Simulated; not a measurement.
AlAs (Fm-3m), a film clamped to a substrate

Computed with an electronic-structure code, DFT PBE, scalar-relativistic, plane waves, PAW. Settings: plane waves to 420 eV, k-mesh 16×16×16 (Γ-centred), Gaussian smearing 0.15 eV. No spin polarisation. Energies are free energies at this smearing, counted from the undisturbed cell; pressure is positive in compression.

The undisturbed cell (as given, not relaxed at this level; it stands at 0.2 GPa; this rock-salt form isn't the usual structure):

```
CELL_PARAMETERS angstrom
0.00000 2.64846 2.64846
2.64846 0.00000 2.64846
2.64846 2.64846 0.00000
ATOMIC_POSITIONS crystal
Al 0.50000 0.50000 0.50000
As 0.00000 0.00000 0.00000
```

The cell (2 atoms, V0 = 37.15 Å³) is strained by p along both x and y and by q along z, fractional coordinates fixed. τp = (1/V0) ∂E/∂p = (σxx + σyy)(1 + p)(1 + q) and τq = (1/V0) ∂E/∂q = σzz(1 + p)², with tension positive.

| p | q | ΔE (meV/atom) | τp (GPa) | τq (GPa) |
| --- | --- | --- | --- | --- |
| 0.000 | 0.000 | 0.00 | -0.49 | -0.24 |
| -0.050 | 0.000 | 73.84 | -27.30 | -4.92 |
| 0.050 | 0.000 | 46.38 | 15.03 | 3.90 |
| 0.000 | -0.050 | 29.72 | -5.29 | -10.91 |
| 0.000 | 0.050 | 17.82 | 3.63 | 5.74 |

Question: Get the second derivatives of the energy density.

Answer: Central differences give A = ∂τp/∂p = 423 GPa (C11 + C22 + 2 C12), C = ∂τq/∂q = 167 GPa (C33) and the cross term B = ∂τq/∂p = 88 GPa (C13 + C23); ∂τp/∂q = 89 GPa must equal B, and any difference shows higher-order terms. Steps this large leave an error of some per cent of A or C in all of these, which can swamp a small B. The ions are clamped. In a cubic crystal C11 = C = 167, C12 = B/2 = 44 GPa and A should be 2(C11 + C12) = 421 GPa; the bulk modulus is (C11 + 2 C12)/3 = 85 GPa.

Question: A film of this crystal grows with z along the normal on a substrate that imposes p. How does its thickness respond, and what does the misfit cost?

Answer: Count p and q from the stress-free cell. A free surface needs τq = 0, so q = −(B/C) p = -0.53 p. The energy density left is (A − B²/C) p²/2 = M p², with the biaxial modulus M = 188 GPa; a misfit of 1 % costs 2.18 meV/atom, against 2.45 meV/atom if the thickness were held.

In a metal these slopes depend on the k mesh and the smearing.

The crystal resists stretching along a cube axis much more than it couples that strain to the transverse directions: C11 is 167 GPa, C12 only 44 GPa. In rock salt the nearest Al-As contacts lie along the cube axes, so an axial strain changes their length directly, while the transverse coupling has to come from more distant interactions and from the electron gas. This explains the modest thickness response and why letting the film relax along its normal recovers only a small part of the misfit energy.

For both strains, compression costs more than equal extension. The small residual stress contributes, but most of the asymmetry is anharmonic, as short-range repulsion rises steeply when the ions approach. Clamping the ions costs nothing here, because every site remains an inversion centre under these strains and no internal displacement is driven.

The positive bulk modulus and C11 > C12 indicate resistance to uniform compression and tetragonal shear, but C44 isn't probed, so full elastic stability remains open.

Run times: 8 of the runs behind this (PBE single point; inputs of 2 atoms) took 3.6 to 10 s of wall time each (median 9.5 s), on one thread (processor not recorded). Launch command: `dft run input.yaml --threads 1 --pin off --max-ram 1228MiB --backend cpu --events-out ev --progress --plain --runs-dir out`. The program was a development build.
